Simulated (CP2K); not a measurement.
NbRh:

```
Rh Nb
1.0
     4.51000    0.00000    0.00000
     0.00000    2.81300    0.00000
     0.00000    0.00000    4.80800
Rh Nb
2 2
Direct
  0.75000 0.50000 0.32800
  0.25000 0.50000 0.67200
  0.75000 0.00000 0.81800
  0.25000 0.00000 0.18200
```

- Program: CP2K 2026.2
- Task: single point
- Functional: PBEsol
- Potentials or basis: POTENTIAL_UZH Rh GTH-PBE-q17, Nb GTH-PBE-q13; TZVP-MOLOPT-PBE-GTH basis
- Density cutoff: 6123 eV
- k mesh: 6 × 9 × 6
- Occupations: fermi-dirac, width 0.05 eV
- Spin: no spin polarisation

On this cell: pressure 4.1 GPa; largest force 0.655 eV/Å; band gap on the k mesh none (metal or under the smearing width).

The same run follows on a disturbed copy (atoms moved at random, drawn with an rms of 0.05 Å):

```
CELL_PARAMETERS angstrom
4.51000 0.00000 0.00000
0.00000 2.81300 0.00000
0.00000 0.00000 4.80800
ATOMIC_POSITIONS crystal
Rh 0.75471 0.50250 0.33422
Rh 0.24964 0.49646 0.67831
Nb 0.74980 0.98801 0.82400
Nb 0.25429 0.99978 0.18619
```

Task: What does the disturbed cell give?

Result: The energy (extrapolated to zero smearing) moves by +1.3 meV/atom; pressure 4.0 GPa; largest force 0.692 eV/Å; band gap on the k mesh none (metal or under the smearing width).

Forces on the atoms (eV/Å):
```
Rh  -0.055 -0.108 -0.681
Rh   0.049 -0.023  0.595
Nb   0.030  0.058 -0.366
Nb  -0.025  0.073  0.451
```

Stress tensor (GPa, compression positive):
```
 3.67 -0.04  0.12
-0.04  0.19  0.49
 0.12  0.49  8.29
```

Caveats: the potentials were made for another functional, which shifts forces and pressure; the basis of atomic orbitals isn't converged, which shifts pressures, moduli and gaps.

Time and hardware: of two timed runs behind this (PBEsol single point; inputs of 4 atoms), the shorter took 71 s of wall time and the longer 96 s, on 3 MPI ranks of Intel Xeon Platinum 8559C (Emerald Rapids). Launch command: `OMP_NUM_THREADS=1 mpirun -n 3 cp2k.psmp -i nbrh_scf.inp -o nbrh_scf.out`. The hosts were shared with other jobs, which can slow a run.
